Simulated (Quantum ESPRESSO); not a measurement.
Runs of Quantum ESPRESSO 7.5 on Mo2C. The structure is trigonal, space group P-3m1 (No. 164). Conventional cell: a = 3.056 Å, b = 3.056 Å, c = 4.639 Å, α = 90.00°, β = 90.00°, γ = 120.00°. Mo (site symmetry 3m) has 3 C at 2.11 Å as nearest neighbours. C (site symmetry -3m) has 6 Mo at 2.11 Å as nearest neighbours. The cell comes from a database or a generator and needn't be the stable form of this composition.

```csv
task,level,potentials or basis,cell,k mesh,cutoff (eV),form of the LDA correlation,SCF threshold,symmetry,gap on the mesh (eV),pressure (GPa),V0 of scaled cells (Å³/atom),B0 (GPa),largest force (eV/Å)
equation of state,LDA,GBRV 1.5 LDA,as given,10 × 10 × 6,612,PZ81,6e-10 Ry,-,-,-,(b),333,-
single point,PBEsol,GBRV 1.5 PBEsol,as given,10 × 10 × 6,612,-,6e-10 Ry,-,none,-6.6,-,-,0.14
band structure,PBEsol,GBRV 1.5 PBEsol,as given,10 × 10 × 6,612,-,6e-10 Ry,-,none,-6.6,-,-,0.14
band structure,r2SCAN,SG15 PBE 1.2,as given,8 × 8 × 4,1197,-,1e-08 Ry,off,none,(c),-,-,0.10
single point,PBEsol,GBRV 1.5 PBEsol,"atoms moved at random, drawn with an rms of 0.05 Å",10 × 10 × 6,612,-,6e-10 Ry,-,none,-8.6,-,-,1.08
band structure,LDA,GBRV 1.5 LDA,as given,10 × 10 × 6,612,PZ81,6e-10 Ry,-,none,(a),-,-,0.22
equation of state,PBEsol,GBRV 1.5 PBEsol,as given,10 × 10 × 6,612,-,6e-10 Ry,-,-,-,12.26,320,-
```

Alike in all rows: no spin polarisation; smearing fermi-dirac 0.05 eV.

Question: Fill in the values left out.

Answer: (a) -11.1; (b) 12.08; (c) -1.5.

Caveats: the cell was scaled at fixed shape and fractional positions, which overstates the stiffness of a crystal with free parameters, most of all of layers and chains (some runs); the potentials were made for another functional, which shifts forces and pressure (some runs).

A k mesh can miss the band edges, and the runs leave out spin-orbit coupling on Mo.

A gap of «none» marks a metal or a gap under the smearing width.

Wall-clock times with 3 atoms in the input: LDA band structure, 16 s; PBEsol band structure, 18 s; PBEsol single point (2 runs), 10 to 32 s each; LDA equation of state, 68 s; PBEsol equation of state, 74 s; r2SCAN band structure, 3.2 min. They ran on 2 MPI ranks of Intel Xeon 6975P-C (Granite Rapids). Each time covers all that its run computed. The hosts were shared with other jobs, which can slow a run.
